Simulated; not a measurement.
MnSe: pressure against volume

MnSe, Fm-3m, a = 5.382 Å. The program: PBE, PAW, 420 eV, Γ-centred 14×14×14 mesh on 2 atoms, Gaussian smearing 0.10 eV; collinear spin, largest moment 4.2 μB. Symmetry fixes shape and atoms, so the cell is only scaled; pressure is positive in compression.

| V (Å³/atom) | P (GPa) |
| --- | --- |
| 17.146 | ? |
| 17.731 | 6.18 |
| 18.315 | 3.58 |
| 18.900 | 1.48 |
| 19.484 | 0.00 |
| 20.069 | -1.30 |
| 20.654 | -2.53 |
| 21.433 | -4.00 |

Task: Take V0 = 19.484 Å³/atom, fit the third-order Birch–Murnaghan form to the other rows, and predict the missing pressure.

Result: With the Eulerian strain f = ½[(V0/V)^(2/3) − 1] and y = P/[3f(1 + 2f)^(5/2)], the form is the line y = B0 + 1.5 B0 (B0′ − 4) f. Rows (f, y): 0.03244, 54.3; 0.02106, 51.1; 0.01025, 45.7; -0.00976, 46.6; -0.01907, 48.7; -0.03079, 50.8. Means f = 0.0006883, y = 49.533; Σ(Δf)² = 0.003005, ΣΔfΔy = 0.1539; the slope is their ratio. y = 49.50 + 51.20 f GPa, so B0 = 49.5 GPa and B0′ = 4 + 2 × (51.20)/(3 × 49.50) = 4.69. At V = 17.146, f = 0.04448, y = 51.78 and P = 8.55 GPa. The run gave 8.84 GPa, so the fit is 0.29 GPa too low, within twice the rms miss on the fitted rows (0.18 GPa).

The cell holds one magnetic atom, so it can only be ferromagnetic; an antiferromagnetic order may lie lower.

Wall times with 2 atoms in the input, where recorded: PBE single point (7 runs), 6.8 to 8.4 s each on one thread (processor not recorded); PBE cell relaxation, 24 s on 2 threads of Arm Neoverse V2. The times give a sense of scale, and aren't a controlled comparison. Some hosts were shared, so the times are rough. The program was a development build.
